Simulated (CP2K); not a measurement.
# LiCl at PBE/SZV: moving one setting at a time

Which settings matter? One reference run, then one change at a time; some changes are unwise on purpose.

Method: PBE/SZV, atoms fixed, no spin polarisation, in CP2K 2026.2.

### Step 1. Starting point

Symmetry: P6_3mc, No. 186, hexagonal system. The conventional cell has a = 3.894 Å, b = 3.894 Å, c = 6.226 Å, α = 90.00°, β = 90.00°, γ = 120.00°. Li (site symmetry 3m) is surrounded by 4 Cl at 2.37 Å. Cl (site symmetry 3m) is surrounded by 4 Li at 2.37 Å.

As a file:

```
CELL_PARAMETERS angstrom
3.89374 0.00000 0.00000
-1.94687 3.37208 0.00000
0.00000 0.00000 6.22588
ATOMIC_POSITIONS crystal
Li 0.66667 0.33333 0.87808
Li 0.33333 0.66667 0.37808
Cl 0.66667 0.33333 0.49692
Cl 0.33333 0.66667 0.99692
```

The structure type (database structure) is imposed and need not be the compound's stable one.

### Step 2. The reference run

A small atomic basis brings errors of its own in gap and pressure, and the grid adds noise to the pressure.

The input, run.inp:

```
&GLOBAL
 PROJECT run
 RUN_TYPE ENERGY_FORCE
 PRINT_LEVEL LOW
&END GLOBAL
&FORCE_EVAL
 METHOD QS
 STRESS_TENSOR ANALYTICAL
 &DFT
  BASIS_SET_FILE_NAME BASIS_MOLOPT
  POTENTIAL_FILE_NAME GTH_POTENTIALS
  &QS
   EXTRAPOLATION USE_GUESS
  &END QS
  &MGRID
   CUTOFF 500
   REL_CUTOFF 50
  &END MGRID
  &XC
   &XC_FUNCTIONAL PBE
   &END XC_FUNCTIONAL
  &END XC
  &KPOINTS
   SCHEME MONKHORST-PACK 5 5 3
   SYMMETRY F
   FULL_GRID F
  &END KPOINTS
  &SCF
   ADDED_MOS 10
   EPS_SCF 1e-6
   MAX_SCF 80
   &DIAGONALIZATION
   &END DIAGONALIZATION
   &MIXING
    METHOD BROYDEN_MIXING
    ALPHA 0.3
   &END MIXING
   &SMEAR
    METHOD FERMI_DIRAC
    ELECTRONIC_TEMPERATURE [K] 232
   &END SMEAR
   &PRINT
    &ITERATION_INFO
    &END ITERATION_INFO
   &END PRINT
  &END SCF
  &PRINT
   &BAND_STRUCTURE
    FILE_NAME bands.bs
    ADDED_MOS 6
    &KPOINT_SET
     UNITS B_VECTOR
     SPECIAL_POINT 0.00000000 0.00000000 0.00000000
     NPOINTS 0
    &END KPOINT_SET
    &KPOINT_SET
     UNITS B_VECTOR
     SPECIAL_POINT 0.50000000 0.00000000 0.00000000
     NPOINTS 0
    &END KPOINT_SET
    &KPOINT_SET
     UNITS B_VECTOR
     SPECIAL_POINT 0.33333333 0.33333333 0.00000000
     NPOINTS 0
    &END KPOINT_SET
    &KPOINT_SET
     UNITS B_VECTOR
     SPECIAL_POINT 0.00000000 0.00000000 0.50000000
     NPOINTS 0
    &END KPOINT_SET
    &KPOINT_SET
     UNITS B_VECTOR
     SPECIAL_POINT 0.50000000 0.00000000 0.50000000
     NPOINTS 0
    &END KPOINT_SET
    &KPOINT_SET
     UNITS B_VECTOR
     SPECIAL_POINT 0.33333333 0.33333333 0.50000000
     NPOINTS 0
    &END KPOINT_SET
   &END BAND_STRUCTURE
  &END PRINT
 &END DFT
 &SUBSYS
  &CELL
   A 3.89374042 0.00000000 0.00000000
   B -1.94687021 3.37207812 0.00000000
   C 0.00000000 -0.00000000 6.22587739
  &END CELL
  &COORD
   SCALED
   Li 0.66666667 0.33333333 0.87807615
   Li 0.33333333 0.66666667 0.37807615
   Cl 0.66666667 0.33333333 0.49692485
   Cl 0.33333333 0.66666667 0.99692485
  &END COORD
  &KIND Li
   BASIS_SET SZV-MOLOPT-SR-GTH
   POTENTIAL GTH-PBE
  &END KIND
  &KIND Cl
   BASIS_SET SZV-MOLOPT-SR-GTH
   POTENTIAL GTH-PBE
  &END KIND
 &END SUBSYS
 &PRINT
  &STRESS_TENSOR
  &END STRESS_TENSOR
  &FORCES
  &END FORCES
 &END PRINT
&END FORCE_EVAL
```

The run is started by

```console
cp2k.psmp -i run.inp
```

The log of the run (excerpt; [...] marks lines left out):

```text
[...]
 CP2K| version string:                                       CP2K version 2026.2
[...]
                             - Atoms:                                          4
[...]
                             - Spherical basis functions:                     12
[...]
 Number of electrons:                                                         20
[...]
     1 NoMix/Diag. 0.30E+00    0.3     0.83447904       -45.0904048266 -4.51E+01
[...]
    10 Broy./Diag. 0.30E+00    0.5     0.00000012       -45.0335733930 -7.47E-06
  *** SCF run converged in    10 steps ***
[...]
  Overlap energy of the core charge distribution:               0.00000000000021
  Self energy of the core charge distribution:                -80.12180122455638
  Core Hamiltonian energy:                                     17.59446787083593
  Hartree energy:                                              27.36762898049999
  Exchange-correlation energy:                                 -9.87386901975389
  Electronic entropic energy:                                  -0.00000000000000
  Fermi energy:                                                 0.17737473470885
  Total energy:                                               -45.03357339297413
  Total energy (extrapolated to T->0):                        -45.03357339297413
[...]
 ENERGY| Total FORCE_EVAL ( QS ) energy [hartree]            -45.033572650596348
 FORCES| Atomic forces [hartree/bohr]
 FORCES|   Atom     x               y               z               |f|
 FORCES|      1  8.75767781E-08 -5.05724817E-08  3.86382873E-04   3.86382886E-04
 FORCES|      2 -8.75791271E-08  5.05738426E-08  3.86355322E-04   3.86355335E-04
 FORCES|      3  8.61923134E-08 -4.97747113E-08 -3.87182930E-04   3.87182943E-04
 FORCES|      4 -8.61901666E-08  4.97734628E-08 -3.87367277E-04   3.87367290E-04
 FORCES| Sum    -2.02069708E-13  1.12463375E-13 -1.81201248E-06
 FORCES| Total atomic force                                       1.81201248E-06
 STRESS| Analytical stress tensor [bar]
 STRESS|                        x                   y                   z
 STRESS|      x        3.14273782145E+04  -2.27162226242E-01   8.79512646548E-07
 STRESS|      y       -2.27162226242E-01   3.14271158307E+04  -5.26802111642E-07
 STRESS|      z        8.79512646548E-07  -5.26802111642E-07   3.07388354784E+04
 STRESS| 1/3 Trace                                             3.11977765079E+04
 STRESS| Determinant                                           3.03598826683E+13
[...]
```

It took 5.6 s on 2 threads of Arm Neoverse V1, shared host; peak memory 0.29 GiB.

Gap 5.27 eV; pressure 3.1 GPa.

### Step 3. Change: ELECTRONIC_TEMPERATURE = 50

Changes to run.inp since step 2:

```diff
@@ -39,3 +39,3 @@
     METHOD FERMI_DIRAC
-    ELECTRONIC_TEMPERATURE [K] 232
+    ELECTRONIC_TEMPERATURE [K] 50
    &END SMEAR
```

The run is started by

```console
cp2k.psmp -i run.inp
```

The log of the run (excerpt; [...] marks lines left out):

```text
[...]
 CP2K| version string:                                       CP2K version 2026.2
[...]
                             - Atoms:                                          4
[...]
                             - Spherical basis functions:                     12
[...]
 Number of electrons:                                                         20
[...]
     1 NoMix/Diag. 0.30E+00    0.3     0.83447904       -45.0904048266 -4.51E+01
[...]
    10 Broy./Diag. 0.30E+00    0.5     0.00000012       -45.0335733930 -7.47E-06
  *** SCF run converged in    10 steps ***
[...]
  Overlap energy of the core charge distribution:               0.00000000000021
  Self energy of the core charge distribution:                -80.12180122455638
  Core Hamiltonian energy:                                     17.59446787083593
  Hartree energy:                                              27.36762898049999
  Exchange-correlation energy:                                 -9.87386901975390
  Electronic entropic energy:                                  -0.00000000000000
  Fermi energy:                                                 0.17737473470885
  Total energy:                                               -45.03357339297413
  Total energy (extrapolated to T->0):                        -45.03357339297413
[...]
 ENERGY| Total FORCE_EVAL ( QS ) energy [hartree]            -45.033572650596355
 FORCES| Atomic forces [hartree/bohr]
 FORCES|   Atom     x               y               z               |f|
 FORCES|      1  8.75767783E-08 -5.05724819E-08  3.86382873E-04   3.86382886E-04
 FORCES|      2 -8.75791274E-08  5.05738425E-08  3.86355322E-04   3.86355335E-04
 FORCES|      3  8.61923135E-08 -4.97747102E-08 -3.87182930E-04   3.87182943E-04
 FORCES|      4 -8.61901664E-08  4.97734632E-08 -3.87367277E-04   3.87367290E-04
 FORCES| Sum    -2.01926434E-13  1.13638394E-13 -1.81201249E-06
 FORCES| Total atomic force                                       1.81201249E-06
[...]
```

It took 5.6 s on 2 threads of Arm Neoverse V1, shared host; peak memory 0.29 GiB.

Against the reference run the gap moves by 0.00 eV and the energy by 0.0 meV/atom.

### Step 4. Change: XC_FUNCTIONAL = PADE

Changes to run.inp since step 3:

```diff
@@ -19,3 +19,3 @@
   &XC
-   &XC_FUNCTIONAL PBE
+   &XC_FUNCTIONAL PADE
    &END XC_FUNCTIONAL
@@ -39,3 +39,3 @@
     METHOD FERMI_DIRAC
-    ELECTRONIC_TEMPERATURE [K] 50
+    ELECTRONIC_TEMPERATURE [K] 232
    &END SMEAR
```

The run is started by

```console
cp2k.psmp -i run.inp
```

The log of the run (excerpt; [...] marks lines left out):

```text
[...]
 CP2K| version string:                                       CP2K version 2026.2
[...]
                             - Atoms:                                          4
[...]
                             - Spherical basis functions:                     12
[...]
 Number of electrons:                                                         20
[...]
     1 NoMix/Diag. 0.30E+00    0.2     0.81269465       -44.7718812993 -4.48E+01
[...]
    10 Broy./Diag. 0.30E+00    0.4     0.00000001       -44.6910278394 -3.64E-06
  *** SCF run converged in    10 steps ***
[...]
  Overlap energy of the core charge distribution:               0.00000000000021
  Self energy of the core charge distribution:                -80.12180122455638
  Core Hamiltonian energy:                                     17.47347180410329
  Hartree energy:                                              27.45584469817477
  Exchange-correlation energy:                                 -9.49854311715204
  Electronic entropic energy:                                  -0.00000000000003
  Fermi energy:                                                 0.17755049297007
  Total energy:                                               -44.69102783943018
  Total energy (extrapolated to T->0):                        -44.69102783943017
[...]
 ENERGY| Total FORCE_EVAL ( QS ) energy [hartree]            -44.691026702635511
 FORCES| Atomic forces [hartree/bohr]
 FORCES|   Atom     x               y               z               |f|
 FORCES|      1 -2.29353343E-09  1.31420928E-09  3.96842535E-04   3.96842535E-04
 FORCES|      2  2.29353337E-09 -1.31421023E-09  3.96863639E-04   3.96863639E-04
 FORCES|      3 -2.45359012E-09  1.40521480E-09 -3.96819762E-04   3.96819762E-04
 FORCES|      4  2.45361191E-09 -1.40522695E-09 -3.96852212E-04   3.96852212E-04
 FORCES| Sum     2.17167327E-14 -1.30986477E-14  3.42000670E-08
 FORCES| Total atomic force                                       3.42000670E-08
[...]
```

Wall time 5 s (2 threads of Arm Neoverse V1, shared host); peak memory 0.28 GiB.

Totals of another method or basis aren't compared here.

### Step 5. Change: EPS_SCF = 1e-4

Changes to run.inp since step 4:

```diff
@@ -19,3 +19,3 @@
   &XC
-   &XC_FUNCTIONAL PADE
+   &XC_FUNCTIONAL PBE
    &END XC_FUNCTIONAL
@@ -29,3 +29,3 @@
    ADDED_MOS 10
-   EPS_SCF 1e-6
+   EPS_SCF 1e-4
    MAX_SCF 80
```

The run is started by

```console
cp2k.psmp -i run.inp
```

The log of the run (excerpt; [...] marks lines left out):

```text
[...]
 CP2K| version string:                                       CP2K version 2026.2
[...]
                             - Atoms:                                          4
[...]
                             - Spherical basis functions:                     12
[...]
 Number of electrons:                                                         20
[...]
     1 NoMix/Diag. 0.30E+00    0.3     0.83447904       -45.0904048266 -4.51E+01
[...]
     6 Broy./Diag. 0.30E+00    0.5     0.00000989       -45.0335504708  9.19E-04
  *** SCF run converged in     6 steps ***
[...]
  Overlap energy of the core charge distribution:               0.00000000000021
  Self energy of the core charge distribution:                -80.12180122455638
  Core Hamiltonian energy:                                     17.59438162365333
  Hartree energy:                                              27.36771956141203
  Exchange-correlation energy:                                 -9.87385043130321
  Electronic entropic energy:                                  -0.00000000000000
  Fermi energy:                                                 0.17734267722962
  Total energy:                                               -45.03355047079401
  Total energy (extrapolated to T->0):                        -45.03355047079401
[...]
 ENERGY| Total FORCE_EVAL ( QS ) energy [hartree]            -45.033572648385302
 FORCES| Atomic forces [hartree/bohr]
 FORCES|   Atom     x               y               z               |f|
 FORCES|      1  8.75950297E-08 -5.05830214E-08  3.86120505E-04   3.86120518E-04
 FORCES|      2 -8.75973784E-08  5.05843822E-08  3.86092938E-04   3.86092951E-04
 FORCES|      3  8.62057818E-08 -4.97824894E-08 -3.86920451E-04   3.86920464E-04
 FORCES|      4 -8.62036304E-08  4.97812368E-08 -3.87104848E-04   3.87104861E-04
 FORCES| Sum    -1.97241585E-13  1.08169222E-13 -1.81185604E-06
 FORCES| Total atomic force                                       1.81185604E-06
[...]
```

It took 3.8 s on 2 threads of Arm Neoverse V1, shared host; peak memory 0.29 GiB.

Against the reference run the gap moves by 0.00 eV and the energy by 0.0 meV/atom.

### Step 6. Change: REL_CUTOFF = 30

Changes to run.inp since step 5:

```diff
@@ -16,3 +16,3 @@
    CUTOFF 500
-   REL_CUTOFF 50
+   REL_CUTOFF 30
   &END MGRID
@@ -29,3 +29,3 @@
    ADDED_MOS 10
-   EPS_SCF 1e-4
+   EPS_SCF 1e-6
    MAX_SCF 80
```

The run is started by

```console
cp2k.psmp -i run.inp
```

The log of the run (excerpt; [...] marks lines left out):

```text
[...]
 CP2K| version string:                                       CP2K version 2026.2
[...]
                             - Atoms:                                          4
[...]
                             - Spherical basis functions:                     12
[...]
 Number of electrons:                                                         20
[...]
     1 NoMix/Diag. 0.30E+00    0.3     0.83448235       -45.0904065523 -4.51E+01
[...]
    10 Broy./Diag. 0.30E+00    0.4     0.00000012       -45.0335775928 -7.47E-06
  *** SCF run converged in    10 steps ***
[...]
  Overlap energy of the core charge distribution:               0.00000000000021
  Self energy of the core charge distribution:                -80.12180122455638
  Core Hamiltonian energy:                                     17.59447759881304
  Hartree energy:                                              27.36761729601487
  Exchange-correlation energy:                                 -9.87387126303372
  Electronic entropic energy:                                  -0.00000000000000
  Fermi energy:                                                 0.17737682025227
  Total energy:                                               -45.03357759276197
  Total energy (extrapolated to T->0):                        -45.03357759276197
[...]
 ENERGY| Total FORCE_EVAL ( QS ) energy [hartree]            -45.033576849906765
 FORCES| Atomic forces [hartree/bohr]
 FORCES|   Atom     x               y               z               |f|
 FORCES|      1  4.93084341E-08 -2.84651814E-08  3.87526930E-04   3.87526934E-04
 FORCES|      2 -4.92360773E-08  2.84494783E-08  3.85793338E-04   3.85793342E-04
 FORCES|      3 -1.68741795E-07  9.73615513E-08 -4.03075813E-04   4.03075860E-04
 FORCES|      4  1.68072744E-07 -9.70745133E-08 -4.19261251E-04   4.19261296E-04
 FORCES| Sum    -5.96693992E-10  2.71334878E-10 -4.90167959E-05
 FORCES| Total atomic force                                       4.90167960E-05
[...]
```

Wall time 5.3 s (2 threads of Arm Neoverse V1, shared host); peak memory 0.29 GiB.

Against the reference run the gap moves by 0.00 eV and the energy by 0.0 meV/atom.

### Step 7. Change: KPOINTS = 2x2x2

Changes to run.inp since step 6:

```diff
@@ -16,3 +16,3 @@
    CUTOFF 500
-   REL_CUTOFF 30
+   REL_CUTOFF 50
   &END MGRID
@@ -23,3 +23,3 @@
   &KPOINTS
-   SCHEME MONKHORST-PACK 5 5 3
+   SCHEME MONKHORST-PACK 2 2 2
    SYMMETRY F
```

The run is started by

```console
cp2k.psmp -i run.inp
```

The log of the run (excerpt; [...] marks lines left out):

```text
[...]
 CP2K| version string:                                       CP2K version 2026.2
[...]
                             - Atoms:                                          4
[...]
                             - Spherical basis functions:                     12
[...]
 Number of electrons:                                                         20
[...]
     1 NoMix/Diag. 0.30E+00    0.2     1.95519878       -45.0904048266 -4.51E+01
[...]
     8 Broy./Diag. 0.30E+00    0.4     0.00000096       -45.0363279980  6.82E-05
  *** SCF run converged in     8 steps ***
[...]
  Overlap energy of the core charge distribution:               0.00000000000021
  Self energy of the core charge distribution:                -80.12180122455638
  Core Hamiltonian energy:                                     17.57581386013821
  Hartree energy:                                              27.37905438512306
  Exchange-correlation energy:                                 -9.86939501874095
  Electronic entropic energy:                                  -0.00000000000000
  Fermi energy:                                                 0.17281824218887
  Total energy:                                               -45.03632799803584
  Total energy (extrapolated to T->0):                        -45.03632799803584
[...]
 ENERGY| Total FORCE_EVAL ( QS ) energy [hartree]            -45.036410117203644
 FORCES| Atomic forces [hartree/bohr]
 FORCES|   Atom     x               y               z               |f|
 FORCES|      1  7.75635032E-04 -4.47813105E-04  1.39419384E-04   9.06412735E-04
 FORCES|      2 -7.75634932E-04  4.47813047E-04  1.39392156E-04   9.06408433E-04
 FORCES|      3  9.88269401E-04 -5.70577617E-04 -1.40263514E-04   1.14974305E-03
 FORCES|      4 -9.88269484E-04  5.70577664E-04 -1.40448881E-04   1.14976577E-03
 FORCES| Sum     1.74639435E-11 -1.00857312E-11 -1.90085480E-06
 FORCES| Total atomic force                                       1.90085481E-06
[...]
```

Wall time 4.2 s (2 threads of Arm Neoverse V1, shared host); peak memory 0.29 GiB.

Against the reference run the gap moves by +0.01 eV and the energy by -19.3 meV/atom.

### Step 8. Change: BASIS_SET = DZVP-MOLOPT-GTH

Changes to run.inp since step 7:

```diff
@@ -23,3 +23,3 @@
   &KPOINTS
-   SCHEME MONKHORST-PACK 2 2 2
+   SCHEME MONKHORST-PACK 5 5 3
    SYMMETRY F
@@ -97,3 +97,3 @@
   &KIND Li
-   BASIS_SET SZV-MOLOPT-SR-GTH
+   BASIS_SET DZVP-MOLOPT-GTH
    POTENTIAL GTH-PBE
@@ -101,3 +101,3 @@
   &KIND Cl
-   BASIS_SET SZV-MOLOPT-SR-GTH
+   BASIS_SET DZVP-MOLOPT-GTH
    POTENTIAL GTH-PBE
```

The run is started by

```console
cp2k.psmp -i run.inp
```

The log of the run:

```text
[... start of the log left out ...]
 * /| |                                                                        *
 *******************************************************************************

 ===== Routine Calling Stack =====

            3 read_qs_kind
            2 create_qs_kind_set
            1 CP2K

Program received signal SIGABRT: Process abort signal.

Backtrace for this error:
#0  0x50f3c291f957 in ???
#1  0x50f3e31d4cac in __pthread_kill_implementation
#2  0x50f3e317bfb7 in raise
#3  0x50f3e3165d37 in abort
#4  0x50f3c2ff2d83 in ???
#5  0x50f3c2ff4297 in ???
#6  0x50f3c2f4551b in ???
#7  0x50f3c2c2c01b in ???
#8  0x50f3c2c34daf in ???
#9  0x50f3c2d07903 in ???
#10  0x50f3c2bc3803 in ???
#11  0x50f3c29c546f in ???
#12  0x50f3c32a6783 in ???
#13  0x50f3c32a9d0b in ???
#14  0x50f3c29c0db3 in ???
#15  0x50f3c29bef13 in ???
#16  0x50f3e3166573 in __libc_start_call_main
#17  0x50f3e3166657 in __libc_start_main_impl
#18  0x50f3c29bf06f in ???
#19  0xffffffffffffffff in ???
```

Run time: 0.27 s. Hardware: 2 threads of Arm Neoverse V1, shared host; peak memory 0.13 GiB.

The program refused the job.

### Step 9. What moved

| change | ends | gap (eV) | energy (meV/atom) | pressure (GPa) | time |
| --- | --- | --- | --- | --- | --- |
| none | converged | 5.27 | 0 | 3.1 | 5.6 s |
| ELECTRONIC_TEMPERATURE = 50 | converged | 0.00 | 0.0 | 0.0 | 5.6 s |
| XC_FUNCTIONAL = PADE | converged | -0.50 | – | -1.7 | 5 s |
| EPS_SCF = 1e-4 | converged | 0.00 | 0.0 | 0.0 | 3.8 s |
| REL_CUTOFF = 30 | converged | 0.00 | 0.0 | 0.0 | 5.3 s |
| KPOINTS = 2x2x2 | converged | +0.01 | -19.3 | -0.3 | 4.2 s |
| BASIS_SET = DZVP-MOLOPT-GTH | refused | – | – | – | 0.27 s |

The first row holds values, the others changes from it. Keys are the program's: temperature in eV (tblite) or K (CP2K), cutoffs in Ry, CUTOFP in Å. Among the numerical settings, KPOINTS = 2x2x2 moves the energy most (-19.3 meV/atom). 1 of the 6 changes gave no result. The runs test settings. The reference's gap and pressure are those of this cheap level and cell, not checked here against a higher level, and such methods can miss a gap or a metal outright.
